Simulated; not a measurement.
## CsAu: the effect of functional

The system is CsAu.

```
CELL_PARAMETERS angstrom
4.34151 0.00000 0.00000
0.00000 4.34151 0.00000
0.00000 0.00000 4.34151
ATOMIC_POSITIONS crystal
Au 0.00000 0.00000 0.00000
Cs 0.50000 0.50000 0.50000
```

The cell isn't the ideal one: volume scaled by 1.06.

Alike in all runs:

* Program: an electronic-structure code
* Task: single point
* Potentials or basis: built-in PAW
* k mesh: 6 × 6 × 6
* Occupations: fermi-dirac, width 0.05 eV
* Spin: no spin polarisation

```csv
functional,cutoff,gap on the mesh (eV),pressure (GPa)
LDA,420 eV (not typed: the program's choice for these potentials),?,?
PBEsol,420 eV (not typed: the program's choice for these potentials),0.97,-1.4
r2SCAN,500 eV (not typed: the program's choice for these potentials),1.38,-0.6
```

Q: What does the run with functional LDA give?

A: gap on the mesh 0.97 eV; pressure -2.6 GPa.

Caveats: spin-orbit coupling is left out, which moves the levels of the heavy elements; the PAW data sets come from PBE, with cores solved anew for the run's functional, which leaves a small shift of forces and pressure.

A k mesh can miss the band edges.

Runs at the PBE level aren't shown here.

Wall-clock times with 2 atoms in the input: PBEsol single point, 1.1 s; LDA single point, 1.3 s; r2SCAN single point, 3.3 s. They ran on 2 threads of Arm Neoverse V1. This isn't a like-for-like benchmark. The hosts were shared with other jobs. The program was a development build.
